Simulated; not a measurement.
Mg2Ge:

```xyz
3
Lattice="0.0000 3.1890 3.1890 3.1890 0.0000 3.1890 3.1890 3.1890 0.0000" Properties=species:S:1:pos:R:3 pbc="T T T"
Ge    0.0000    0.0000    0.0000
Mg    4.7835    4.7835    4.7835
Mg    1.5945    1.5945    1.5945
```

Base run:

- Program: an electronic-structure code
- Functional: PBE
- Potentials or basis: built-in PAW
- Cutoff: 420 eV (not typed: the program's choice for these potentials)
- k mesh: 7 × 7 × 7
- Occupations: fermi-dirac, width 0.05 eV
- Spin: no spin polarisation

Its results: band gap on the k mesh 0.28 eV, indirect (least direct gap 1.06 eV); pressure 1.0 GPa.

Question: After a change of settings the same cell gave: band gap on the k mesh 0.22 eV, indirect (least direct gap 1.00 eV); pressure -0.4 GPa. Which change was it?
A. functional from PBE to PBEsol
B. functional from PBE to LDA
C. functional from PBE to r2SCAN; cutoff from 420 eV (not typed: the program's choice for these potentials) to 500 eV (not typed: the program's choice for these potentials)

Answer: A.

PBEsol binds more tightly than PBE, so the same cell stands under less pressure.

Caveats: the k mesh misses the band edges, so the gap on the mesh is wider than the one along the path; the PAW data sets come from PBE, with cores solved anew for the run's functional, which leaves a small shift of forces and pressure (some runs).

Wall-clock times with 3 atoms in the input: PBE band structure, 5.1 s; PBEsol band structure, 5.2 s; LDA band structure, 7.5 s; r2SCAN band structure, 17 s. They ran on 2 threads of Arm Neoverse N1. This isn't a like-for-like benchmark. The hosts were shared, so the times are rough. The program was a development build.
